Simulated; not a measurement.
**ScAu2: course of a relaxation**

Theory: DFT PBEsol, scalar-relativistic, plane waves, PAW. Settings: 420 eV cutoff, 10×10×4 k-mesh, Gaussian smearing of 0.10 eV, no spin polarisation.

What was changed: biaxial strain in the a-b plane, c and atoms relaxed: +2.0 %.

Spin–orbit coupling is left out, which can shift energies with elements as heavy as these.

Input:

```yaml
crystal:
  lattice:
    - [3.5813722561, 0.0, 0.0]
    - [0.0, 3.5813722561, 0.0]
    - [0.0, 0.0, 8.577767469]
  atoms:
    - { symbol: Sc, position: [0.0, 0.0, 0.0] }
    - { symbol: Sc, position: [0.5, 0.5, 0.5] }
    - { symbol: Au, position: [0.5, 0.5, 0.164019888] }
    - { symbol: Au, position: [0.0, 0.0, 0.335980112] }
    - { symbol: Au, position: [0.0, 0.0, 0.664019888] }
    - { symbol: Au, position: [0.5, 0.5, 0.835980112] }
basis:
  ecutwfc: 420
kpoints:
  mp_grid: { grid: [10, 10, 4] }
hamiltonian:
  xc: pbesol
scf:
  occupations: { method: gaussian, width: 0.1 }
output:
  forces: true
  stress: true
  eigenvalues: true
relax:
  adjacent_minimum: "off"
  f_tol: 0.008
  max_steps: 40
  cell: { stress_tol: 0.05, fix: [a, b, gamma] }
```

F is the free energy. Steps run on the plane waves of an earlier cell, but the last one, and at times one on the way, on a freshly chosen basis, so a repeated geometry can differ a little in energy. The held parts of the cell keep their stress, so P needn't end at zero.

Steps:

```csv
step,F − F(1) (eV),largest force component (eV/Å),V (Å³/atom),P (GPa)
1,0.0000,0.024,18.337,-3.06
2,0.0003,0.024,18.236,-2.27
3,-0.0007,0.000,18.294,-2.74
4,-0.0006,0.000,18.294,-2.74
```

Relaxed structure:

```cif
data_structure
_symmetry_space_group_name_H-M 'P 1'
_symmetry_Int_Tables_number 1
_cell_length_a 3.5814
_cell_length_b 3.5814
_cell_length_c 8.5579
_cell_angle_alpha 90.000
_cell_angle_beta 90.000
_cell_angle_gamma 90.000
_cell_volume 109.77
loop_
_atom_site_label
_atom_site_type_symbol
_atom_site_fract_x
_atom_site_fract_y
_atom_site_fract_z
_atom_site_occupancy
Sc1 Sc 0.00000 0.00000 0.00000 1
Sc2 Sc 0.50000 0.50000 0.50000 1
Au1 Au 0.50000 0.50000 0.16431 1
Au2 Au 0.00000 0.00000 0.33569 1
Au3 Au 0.00000 0.00000 0.66431 1
Au4 Au 0.50000 0.50000 0.83569 1
```

The structure is tetragonal, space group I4/mmm (No. 139). The conventional cell has a = 3.581 Å, b = 3.581 Å, c = 8.558 Å, α = 90.00°, β = 90.00°, γ = 90.00°. Around Sc (site symmetry 4/mmm) lie 10 Au at 2.87 to 2.90 Å. Au (site symmetry 4mm) is surrounded by 5 Au at 2.81 to 2.93 Å and 5 Sc at 2.87 to 2.90 Å.

The run converged. The run took about 100 core-seconds.